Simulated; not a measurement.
# W3N4: the cost of one run

Program: an electronic-structure code. Level of theory: DFT PBEsol, scalar-relativistic, plane waves, PAW. These are calculated values, not measurements.

3 further runs of the same task are left out: 3 set aside as unsound or not needed. Runs told in other sessions of the task aren't counted.

## 1. The starting structure

It takes space group Pm-3m (No. 221, cubic). Conventional cell: a = 4.180 Å, b = 4.180 Å, c = 4.180 Å, α = 90.00°, β = 90.00°, γ = 90.00°. W (site symmetry 4/mmm) has 6 N at 2.09 Å in its first shell of neighbours. Around N (site symmetry m-3m) lie 6 W at 2.09 Å. Around N (site symmetry 4/mmm) lie 4 W at 2.09 Å.

Coordinates:

```cif
data_structure
_symmetry_space_group_name_H-M 'Pm-3m'
_symmetry_Int_Tables_number 221
_cell_length_a 4.1799
_cell_length_b 4.1799
_cell_length_c 4.1799
_cell_angle_alpha 90.000
_cell_angle_beta 90.000
_cell_angle_gamma 90.000
_cell_volume 73.03
loop_
_atom_site_label
_atom_site_type_symbol
_atom_site_symmetry_multiplicity
_atom_site_Wyckoff_symbol
_atom_site_fract_x
_atom_site_fract_y
_atom_site_fract_z
_atom_site_occupancy
W1 W 3 c 0.50000 0.50000 0.00000 1
N1 N 1 b 0.50000 0.50000 0.50000 1
N2 N 3 d 0.50000 0.00000 0.00000 1
```

It is the result of an earlier relaxation at this level (volume 10.43 Å³/atom; gap on the mesh: none (metal)).

## 2. The reference cell

The reference gives a free energy of -32285.2234 eV, pressure -0.19 GPa, largest force 0.000 eV/Å and gap on the mesh none (metal). It was computed beforehand with the settings of the runs below.

## 3. Next: random displacements

All atoms are moved at random with no net shift, in some cells together with a random strain.

## 4. rms move = 0.150 Å

File input.yaml:

```yaml
crystal:
  lattice:
    - [4.1523415082, 0.0098828924, -0.0021118296]
    - [0.0098828924, 4.1208264598, -0.0108449885]
    - [-0.0021118296, -0.0108449885, 4.207714209]
  atoms:
    - { symbol: W, position: [0.4984079756, 0.5106246891, 0.0304263817] }
    - { symbol: W, position: [-0.0282676994, 0.5334912319, 0.5189499832] }
    - { symbol: W, position: [0.4903913658, -0.0179451495, 0.4852600528] }
    - { symbol: "N", position: [0.4949731025, 0.478331967, 0.4748529284] }
    - { symbol: "N", position: [0.4871920195, -0.0005899627, -0.0003784696] }
    - { symbol: "N", position: [0.033559967, 0.5260088564, 0.0100165379] }
    - { symbol: "N", position: [0.0237432691, -0.0299216322, 0.4808725856] }
basis:
  ecutwfc: 420
kpoints:
  mp_grid: { grid: [10, 10, 10] }
hamiltonian:
  xc: pbesol
scf:
  occupations: { method: gaussian, width: 0.15 }
output:
  forces: true
  stress: true
  eigenvalues: true
```

On the command line:

```sh
dft run input.yaml --threads 2 --pin off --max-ram 5120MiB --backend cpu --events-out ev --progress --plain --runs-dir out
```

Q: Estimate wall time and peak memory on 2 threads of Intel Xeon at 2.70GHz, shared host.

About 52 s, with a peak of 1.1 GiB.
